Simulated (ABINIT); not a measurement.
# NbAl3 (I4/mmm) in ABINIT: band structure with PBEsol

Aim: the band structure of NbAl3 with PBEsol.

Everything below comes from runs of ABINIT 10.8.3 (patched build). Logs are shortened: lines on timing, memory, paths and dates and some standing lists are left out, and cuts for length are marked. The log counts tension as positive stress, the text compression.

### Step 1. The structure

It takes space group I4/mmm (No. 139, tetragonal). Conventional cell: a = 3.834 Å, b = 3.834 Å, c = 8.585 Å, α = 90.00°, β = 90.00°, γ = 90.00°. Nb (site symmetry 4/mmm) has 12 Al at 2.71 to 2.88 Å as nearest neighbours. Al (site symmetry -4m2) is surrounded by 8 Al at 2.71 to 2.88 Å and 4 Nb at 2.88 Å. Around Al (site symmetry 4/mmm) lie 4 Nb at 2.71 Å and 8 Al at 2.88 Å.

The cell comes from a database or a generator and needn't be the stable form of this composition.

### Step 2. Band structure, PBEsol

Input file run.abi:

```
# Datasets: ground state, then fixed potential
ndtset 2

# Pseudopotentials
pp_dirpath "./"
pseudos "Nb.upf, Al.upf"

# Structure
acell 5.0768865549 5.0768865549 5.0768865549 Angstrom
rprim
    -0.3775902617     0.3775902617     0.8454887277
     0.3775902617    -0.3775902617     0.8454887277
     0.3775902617     0.3775902617    -0.8454887277
ntypat 2
znucl 41 13
natom 4
typat 1 2 2 2
xred
     0.0000000000     0.0000000000     0.0000000000
     0.2500000000     0.7500000000     0.5000000000
     0.7500000000     0.2500000000     0.5000000000
     0.5000000000     0.5000000000     0.0000000000

# Plane-wave basis
ecut 41.0

# Exchange and correlation
ixc -116133

# Bands and occupations
occopt 3
tsmear 0.00183747

# SCF cycle
nstep 100

# Output
iomode 3
prtwf 0
prteig 0
prtebands 0
enunit 1
prtden1 1

# Dataset 1
kptopt1 1
ngkpt1 10 10 10
nshiftk1 1
shiftk1 0.0 0.0 0.0
nband1 15
tolvrs1 1.0e-10

# Dataset 2: bands along G-X-Y-S-G-Z-S1-N-P-Y1-Z
iscf2 -2
getden2 1
nband2 21
nbdbuf2 4
tolwfr2 1.0e-11
kptopt2 -10
ndivsm2 6
prteig2 1
kptbounds2
     0.0000000000     0.0000000000     0.0000000000
     0.0000000000     0.0000000000     0.5000000000
    -0.0997231368     0.0997231368     0.5000000000
    -0.2998615684     0.2998615684     0.2998615684
     0.0000000000     0.0000000000     0.0000000000
     0.5000000000     0.5000000000    -0.5000000000
     0.2998615684     0.7001384316    -0.2998615684
     0.0000000000     0.5000000000     0.0000000000
     0.2500000000     0.2500000000     0.2500000000
     0.5000000000     0.5000000000    -0.0997231368
     0.5000000000     0.5000000000    -0.5000000000
```

Potentials or basis: PseudoDojo NC SR PBEsol v0.4.1 standard.

The run is started by

```
> abinit run.abi > log 2>&1
```

run.abo:

```text
.Version 10.8.3 of ABINIT
 DATASET    1 : space group I4/m m m (#139); Bravais tI (body-center tetrag.)
================================================================================
 Values of the parameters that define the memory need for DATASET  1.
     intxc =       0    ionmov =       0      iscf =       7    lmnmax =       6
     lnmax =       6     mgfft =      60  mpssoang =       3    mqgrid =    3001
     natom =       4  nloc_mem =       1    nspden =       1   nspinor =       1
    nsppol =       1      nsym =      16    n1xccc =    2501    ntypat =       2
    occopt =       3   xclevel =       2
       mpw =        5369          nfft =      216000          nkpt =         102
================================================================================
================================================================================

 DATASET    2 : space group I4/m m m (#139); Bravais tI (body-center tetrag.)
================================================================================
 Values of the parameters that define the memory need for DATASET  2.
     intxc =       0    ionmov =       0      iscf =      -2    lmnmax =       6
     lnmax =       6     mgfft =      60  mpssoang =       3    mqgrid =    3001
     natom =       4  nloc_mem =       1    nspden =       1   nspinor =       1
    nsppol =       1      nsym =      16    n1xccc =    2501    ntypat =       2
    occopt =       3   xclevel =       2
       mpw =        5380          nfft =      216000          nkpt =         182
================================================================================
================================================================================

--------------------------------------------------------------------------------
------------- Echo of variables that govern the present computation ------------
--------------------------------------------------------------------------------
 -outvars: echo values of preprocessed input variables --------
            acell      9.5939251611E+00  9.5939251611E+00  9.5939251611E+00 Bohr
              amu      9.29063800E+01  2.69815390E+01
             ecut      4.10000000E+01 Hartree
           enunit           1
           getden1          0
           getden2          1
             iscf1          7
             iscf2         -2
                       outvar_i_n : Printing only first  50 k-points.
              ixc     -116133
           jdtset        1    2
                       outvar_i_n : Printing only first  50 k-points.
           kptopt1          1
           kptopt2        -10
         kptrlatt       10    0    0      0   10    0      0    0   10
          kptrlen1     7.24514542E+01
          kptrlen2     3.00000000E+01
            natom           4
            nband1         15
            nband2         21
           nbdbuf1          0
           nbdbuf2          4
           ndtset           2
           ndivsm1          0
           ndivsm2          6
            ngfft          60      60      60
             nkpt1        102
             nkpt2        182
            nstep         100
             nsym          16
           ntypat           2
                       prtocc : prtvol=0, do not print more k-points.
           occopt           3
        prtebands           0
           prteig1          0
           prteig2          1
            prtwf           0
            rprim     -3.7759026170E-01  3.7759026170E-01  8.4548872770E-01
                       3.7759026170E-01 -3.7759026170E-01  8.4548872770E-01
                       3.7759026170E-01  3.7759026170E-01 -8.4548872770E-01
           shiftk1     0.00000000E+00  0.00000000E+00  0.00000000E+00
           shiftk2     5.00000000E-01  5.00000000E-01  5.00000000E-01
          spgroup         139
           tolvrs1     1.00000000E-10
           tolvrs2     0.00000000E+00
           tolwfr1     0.00000000E+00
           tolwfr2     1.00000000E-11
           tsmear      1.83747000E-03 Hartree
            typat      1  2  2  2
                       outvars : Printing only first  50 k-points.
           xangst      0.0000000000E+00  0.0000000000E+00  0.0000000000E+00
[... 227 lines left out ...]
 -1.6251E+00 -7.5082E-01 -7.5082E-01 -7.4522E-01 -7.4705E-03  2.3545E-01
  2.7077E-01  2.7607E-01  2.9777E-01  2.9936E-01  3.7655E-01  4.3556E-01
[... 1428 lines left out ...]
  7.84E-12  3.60E-12  4.29E-12  3.21E-12  6.28E-12  9.64E-12  5.68E-12  6.19E-12
  5.67E-12  8.36E-12  6.98E-12  7.66E-06  1.21E-04
 -1.6251E+00 -7.5085E-01 -7.5085E-01 -7.4554E-01  5.8717E-02  8.0979E-02
  2.5640E-01  3.2889E-01  3.3554E-01  3.4339E-01  3.7150E-01  3.7182E-01
  3.8406E-01  4.8785E-01  5.7064E-01  5.7299E-01  5.8188E-01  5.8618E-01
  5.8792E-01  6.5349E-01  6.6473E-01
 Non-SCF case, kpt  182 (  0.50000  0.50000 -0.50000), residuals and eigenvalues=
  9.46E-12  2.21E-12  1.74E-12  1.62E-12  5.19E-12  5.18E-12  5.77E-12  6.31E-12
  2.64E-12  6.00E-12  3.03E-12  6.83E-12  6.71E-12  8.84E-12  9.94E-12  4.87E-12
  8.23E-12  4.23E-12  5.33E-12  8.70E-09  3.03E-04
 -1.6251E+00 -7.5085E-01 -7.5085E-01 -7.4554E-01  5.8556E-02  8.0739E-02
  2.5685E-01  3.3503E-01  3.3503E-01  3.3818E-01  3.7181E-01  3.7181E-01
  3.8365E-01  4.8711E-01  5.7175E-01  5.7277E-01  5.8162E-01  5.8650E-01
  5.8650E-01  6.6400E-01  6.6489E-01

--- !ResultsGS
iteration_state: {dtset: 2, }
comment   : Summary of ground state results
lattice_vectors:
- [ -3.6225727,   3.6225727,   8.1115556, ]
- [  3.6225727,  -3.6225727,   8.1115556, ]
- [  3.6225727,   3.6225727,  -8.1115556, ]
lattice_lengths: [   9.59393,    9.59393,    9.59393, ]
lattice_angles: [135.631, 135.631,  64.551, ] # degrees, (23, 13, 12)
lattice_volume:   4.2579285E+02
convergence: {deltae:  0.000E+00, res2:  0.000E+00, residm:  9.994E-12, diffor:  0.000E+00, }
etotal    :  -6.92749707E+01
entropy   :   0.00000000E+00
fermie    :   3.75342275E-01
cartesian_stress_tensor: null
pressure_GPa: null
xred      :
- [  0.0000E+00,   0.0000E+00,   0.0000E+00, Nb]
- [  2.5000E-01,   7.5000E-01,   5.0000E-01, Al]
- [  7.5000E-01,   2.5000E-01,   5.0000E-01, Al]
- [  5.0000E-01,   5.0000E-01,   8.8418E-18, Al]
cartesian_forces: null
force_length_stats: {min: null, max: null, mean: null, }
...

 Integrated electronic density in atomic spheres:
 ------------------------------------------------
 Atom  Sphere_radius  Integrated_density
    1        2.00000          9.49398365
    2        2.00000          0.93576796
    3        2.00000          0.93576796
    4        2.00000          0.95941508
================================================================================

 ----iterations are completed or convergence reached----

 Mean square residual over all n,k,spin=   51.722E-13; max=  99.944E-13
 reduced coordinates (array xred) for    4 atoms
       0.000000000000      0.000000000000      0.000000000000
       0.250000000000      0.750000000000      0.500000000000
       0.750000000000      0.250000000000      0.500000000000
       0.500000000000      0.500000000000      0.000000000000

 cartesian coordinates (angstrom) at end:
    1      0.00000000000000     0.00000000000000     0.00000000000000
    2      1.91698292288590    -0.00000000000000     2.14622517698982
    3      0.00000000000000     1.91698292288590     2.14622517698982
    4      0.00000000000000     0.00000000000000     4.29245035397964
 length scales=  9.593925161064  9.593925161064  9.593925161064 bohr
              =  5.076886554900  5.076886554900  5.076886554900 angstroms
 Eigenvalues (   eV  ) for nkpt= 182  k points:
 kpt#   1, nband= 21, wtk=  1.00000, kpt=  0.0000  0.0000  0.0000 (reduced coord)
 -44.22224  -20.43077  -20.43077  -20.27857   -0.20945    6.40140    7.39030    7.51360
   8.12143    8.12143   10.27852   11.84573   11.84573   12.10215   12.46311   14.68737
  14.68737   14.85572   16.49469   18.77061   19.14916
 kpt#   2, nband= 21, wtk=  1.00000, kpt=  0.0000  0.0000  0.0167 (reduced coord)
 -44.22222  -20.43097  -20.43094  -20.27854   -0.20328    6.40702    7.36794    7.51225
   8.10270    8.14612   10.24643   11.85212   11.85739   12.12673   12.44698   14.69029
  14.71391   14.85249   16.52207   18.70122   18.92868
 kpt#   3, nband= 21, wtk=  1.00000, kpt=  0.0000  0.0000  0.0333 (reduced coord)
 -44.22217  -20.43156  -20.43142  -20.27846   -0.18481    6.42383    7.30874    7.50828
   8.04804    8.21209   10.15441   11.87105   11.88947   12.19868   12.40127   14.69935
  14.79099   14.84256   16.60082   18.56989   18.58030
 kpt#   4, nband= 21, wtk=  1.00000, kpt=  0.0000  0.0000  0.0500 (reduced coord)
 -44.22209  -20.43252  -20.43222  -20.27832   -0.15407    6.45169    7.22756    7.50193
   7.96158    8.30381   10.01275   11.90181   11.93537   12.31298   12.33288   14.71537
  14.82530   14.91207   16.71800   18.22467   18.42226
 kpt#   5, nband= 21, wtk=  1.00000, kpt=  0.0000  0.0000  0.0667 (reduced coord)
[... 697 lines left out ...]
   9.23511    9.58949   10.04475   10.12148   10.54500   13.43567   15.38510   15.63878
  15.88258   15.88966   16.20693   16.92858   18.23305
 kpt# 180, nband= 21, wtk=  1.00000, kpt=  0.5000  0.5000 -0.4666 (reduced coord)
 -44.22201  -20.43228  -20.43220  -20.28709    1.61090    2.22309    6.94160    8.72948
   9.17105    9.48713   10.08462   10.11922   10.48550   13.33540   15.46050   15.60983
  15.85404   15.92608   16.09062   17.36388   18.12600
 kpt# 181, nband= 21, wtk=  1.00000, kpt=  0.5000  0.5000 -0.4833 (reduced coord)
 -44.22206  -20.43172  -20.43170  -20.28725    1.59777    2.20355    6.97707    8.94958
   9.13051    9.34414   10.10908   10.11781   10.45085   13.27503   15.52778   15.59197
  15.83385   15.95067   15.99811   17.78232   18.08825
 kpt# 182, nband= 21, wtk=  1.00000, kpt=  0.5000  0.5000 -0.5000 (reduced coord)
 -44.22208  -20.43154  -20.43154  -20.28730    1.59339    2.19702    6.98925    9.11661
   9.11661    9.20245   10.11733   10.11733   10.43966   13.25488   15.55799   15.58592
  15.82678   15.95937   15.95937   18.06830   18.09253

== END DATASET(S) ==============================================================
================================================================================

 -outvars: echo values of variables after computation  --------
            acell      9.5939251611E+00  9.5939251611E+00  9.5939251611E+00 Bohr
           etotal1    -6.9274970726E+01
            fcart1     4.7635571932E-32 -1.3610163409E-32 -6.3821293471E-32
                      -1.4290671580E-31 -3.6747441205E-31  9.1173276387E-33
                       4.7635571932E-32  3.9469473887E-31  1.1852525930E-31
                       4.7635571932E-32 -1.3610163409E-32 -6.3821293471E-32
            rprim     -3.7759026170E-01  3.7759026170E-01  8.4548872770E-01
                       3.7759026170E-01 -3.7759026170E-01  8.4548872770E-01
                       3.7759026170E-01  3.7759026170E-01 -8.4548872770E-01
           strten1     3.9405124515E-05  3.9405124515E-05  3.0918534182E-05
                       0.0000000000E+00  0.0000000000E+00  0.0000000000E+00
           xangst      0.0000000000E+00  0.0000000000E+00  0.0000000000E+00
                       1.9169829229E+00 -1.1750094465E-16  2.1462251770E+00
                       1.1087015711E-17  1.9169829229E+00  2.1462251770E+00
                       1.6949488221E-17  1.6949488221E-17  4.2924503540E+00
             xred      0.0000000000E+00  0.0000000000E+00  0.0000000000E+00
                       2.5000000000E-01  7.5000000000E-01  5.0000000000E-01
                       7.5000000000E-01  2.5000000000E-01  5.0000000000E-01
                       5.0000000000E-01  5.0000000000E-01  8.8417523278E-18
 Calculation completed.
```

Wall time 14 min (1 thread of Arm Neoverse V2, shared host); peak memory 0.42 GiB.

What came out:

- Free energy: -1885.0680 eV
- Pressure: -1.1 GPa
- Band gap on the k mesh: none (metal or under the smearing width)
- Valence electrons inside the program's atomic spheres: Nb 9.49; Al 0.94, 0.96

Levels at the corners of the path, in eV from the Fermi level:
| point | band 8 | band 9 | band 10 | band 11 | band 12 | band 13 | band 14 | band 15 |
| --- | --- | --- | --- | --- | --- | --- | --- | --- |
| Γ | -2.70 | -2.09 | -2.09 | 0.06 | 1.63 | 1.63 | 1.89 | 2.25 |
| X | -4.00 | -2.85 | -2.66 | -2.05 | 1.58 | 1.73 | 2.66 | 2.92 |
| Y | -3.76 | -2.76 | -2.10 | -1.92 | 1.28 | 1.77 | 2.11 | 3.56 |
| S | -2.06 | -1.69 | -1.30 | -0.24 | 1.17 | 2.01 | 2.70 | 2.93 |
| Γ | -2.70 | -2.09 | -2.09 | 0.06 | 1.63 | 1.63 | 1.89 | 2.25 |
| Z | -1.10 | -1.10 | -1.01 | -0.10 | -0.10 | 0.23 | 3.04 | 5.34 |
| S1 | -2.06 | -1.69 | -1.30 | -0.24 | 1.17 | 2.01 | 2.70 | 2.93 |
| N | -3.03 | -2.13 | -1.26 | -0.34 | 1.53 | 1.83 | 2.79 | 2.86 |
| P | -4.68 | -2.38 | -2.38 | -1.51 | 0.54 | 1.58 | 1.73 | 3.37 |
| Y1 | -3.76 | -2.76 | -2.10 | -1.92 | 1.28 | 1.77 | 2.11 | 3.56 |
| Z | -1.10 | -1.10 | -1.01 | -0.10 | -0.10 | 0.23 | 3.04 | 5.34 |

### Step 3. The reference run

An earlier run on the cell as given: functional PBEsol; potentials or basis PseudoDojo NC SR PBEsol v0.4.1 standard; cutoff 1116 eV; k mesh 10 × 10 × 10; occupations fermi-dirac, width 0.05 eV; no spin polarisation.

- Pressure: -1.1 GPa
- Band gap on the k mesh: none (metal or under the smearing width)
- Valence electrons inside the program's atomic spheres: Nb 9.49; Al 0.94, 0.96
